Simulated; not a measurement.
**Straining ScPd3**

All numbers below come from DFT PBEsol, scalar-relativistic, plane waves, PAW. (420 eV cutoff, 14×14×14 k-mesh, Gaussian smearing of 0.10 eV, no spin polarisation)

The relaxed crystal:

```
Sc Pd
1.0
     3.94288    0.00000    0.00000
     0.00000    3.94288    0.00000
     0.00000    0.00000    3.94288
Sc Pd
1 3
Cartesian
  0.0000 0.0000 0.0000
  0.0000 1.9714 1.9714
  1.9714 0.0000 1.9714
  1.9714 1.9714 0.0000
```

Deformation: uniaxial strain along c, with the lengths of a and b and the atoms relaxed and the angles held, all within the symmetry that the strain leaves. Energies are extrapolated to zero smearing. Stress is positive in compression, on the Cartesian axes of the cell above. On this cell's mesh the reference holds a stress of up to 0.10 GPa.

| strain (%) | ΔE (meV/atom) | a (Å) | b (Å) | c (Å) | σxx (GPa) | σyy (GPa) | σzz (GPa) |
| --- | --- | --- | --- | --- | --- | --- | --- |
| -6.0 | 20.2 | 4.044 | 4.044 | 3.706 | 0.00 | 0.00 | 6.73 |
| -4.0 | 8.8 | 4.007 | 4.007 | 3.785 | 0.00 | 0.00 | 4.61 |
| -2.0 | 2.2 | 3.973 | 3.973 | 3.864 | -0.01 | -0.01 | 2.30 |
| +0.0 | 0.0 | 3.943 | 3.943 | 3.943 | -0.10 | -0.10 | -0.10 |
| +2.0 | 2.3 | 3.913 | 3.913 | 4.022 | -0.01 | -0.01 | -2.42 |
| +4.0 | 9.1 | 3.887 | 3.887 | 4.101 | 0.00 | 0.00 | -4.81 |
| +6.0 | 20.1 | 3.863 | 3.863 | 4.179 | 0.00 | 0.00 | -7.40 |

Wall time of the runs with 4 atoms in the input, where recorded: PBEsol single point, 7.4 s on one thread of Intel Xeon Platinum 8488C (Sapphire Rapids); PBEsol cell relaxation (6 runs), 2.6 to 3.3 min each on one thread of Arm Neoverse V1. Each time covers all that its run computed. The hosts were shared, and the program was a development build.
